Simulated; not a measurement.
Trial structures of Li4MoO5

Li4MoO5 was placed in 7 structures, taken from a database of computed structures, borrowed from other compounds or built from prototypes, and relaxed with PBEsol and then r2SCAN+rVV10 in a PAW code, symmetry kept. Energies are static, from a final single point; gaps are the least over its mesh and special points. Computed values for non-magnetic cells; some structures come from databases, others from prototypes and may be hypothetical.

```tsv
start	ends in	volume (Å³/atom)	energy, r2SCAN+rVV10 (meV/atom)	gap, r2SCAN+rVV10 (eV)	shaken (PBEsol)
Ti4WC5 type (No. 166)	R-3m	8.75	808	metal	not tested
Na4AgCl5 type (No. 71)	Immm	9.94	370	metal	not tested
K4NaCl5 type (No. 166)	R-3m	8.75	808	metal	not tested
database cell I4 (10 atoms)	I4	8.71	0	3.27	not tested
Y4CI5 type (No. 12)	C2/m	9.26	571	metal	not tested
K4NaCl5 type (No. 139)	I4/mmm	9.60	550	metal	not tested
K4NaCl5 type (No. 12)	C2/m	8.94	196	0.11	not tested
```
Energies count from the lowest cell; the last column tells what a randomly displaced small cell does when relaxed without symmetry, which tests only the distortions that fit it.

Of the symmetric cells the lowest is the one started from database cell I4 (10 atoms), which ends in I4 (No. 79), 196 meV an atom below the next (K4NaCl5 type (No. 12)). Other structures, not tried here, could lie lower.

The start from K4NaCl5 type (No. 166) relaxes into the same structure as Ti4WC5 type (No. 166).

The cells in order of energy (the first three):
- database cell I4 (10 atoms): I4, 8.71 Å³ an atom. Li is surrounded by 6 O at 1.96–2.19 Å; Mo is surrounded by 5 O at 1.81–1.88 Å; O is surrounded by 1 Mo at 1.88 Å and 5 Li at 1.96–2.19 Å; O is surrounded by 1 Mo at 1.81 Å and 4 Li at 2.12 Å.
- K4NaCl5 type (No. 12): C2/m, 8.94 Å³ an atom. Around Li lie 6 O at 1.96–2.27 Å; around Li lie 6 O at 1.85–2.28 Å; around Mo lie 6 O at 1.84–1.99 Å and 2 Mo at 2.91 Å; around O lie 6 Li at 1.85–1.96 Å; around O lie 2 Mo at 1.99 Å and 4 Li at 2.18–2.28 Å; around O lie 1 Mo at 1.84 Å and 5 Li at 2.07–2.27 Å.
- Na4AgCl5 type (No. 71): Immm, 9.94 Å³ an atom. Li has 4 O at 1.85–2.19 Å; Li has 4 O at 1.97–1.99 Å; Mo has 6 O at 1.88–1.95 Å and 2 Mo at 2.94 Å; O has 6 Li at 1.85–1.99 Å; O has 2 Mo at 1.95 Å and 2 Li at 2.19 Å; O has 2 Mo at 1.88 Å.

The lowest symmetric cell:
```
CELL_PARAMETERS angstrom
-3.21957 3.21957 2.10071
3.21957 -3.21957 2.10071
3.21957 3.21957 -2.10071
ATOMIC_POSITIONS crystal
Li 0.81617 0.60098 0.41124
Li 0.60098 0.18974 0.78481
Li 0.40492 0.81617 0.21519
Li 0.18974 0.40492 0.58876
Mo 0.05008 0.05008 0.00000
O 0.25954 0.07357 0.36406
O 0.07357 0.70951 0.81403
O 0.89548 0.25954 0.18597
O 0.70951 0.89548 0.63594
O 0.48166 0.48166 0.00000
```

The runs are scalar-relativistic, without spin-orbit coupling.

Wall-clock times with 10 atoms in the input: r2SCAN+rVV10 single point (7 runs), 14 to 68 s each; PBEsol relaxation (7 runs), 33 to 91 s each; r2SCAN+rVV10 relaxation (7 runs), 71 s to 2.4 min each. They ran on 4 threads of various Arm Neoverse and Intel Xeon processors. Launch command: `dft run input.yaml --threads 4 --pin off --max-ram 4608MiB --backend cpu --events-out ev --progress --plain --runs-dir out`. Each time covers all that its run computed. The hosts were shared with other jobs. The program was a development build.
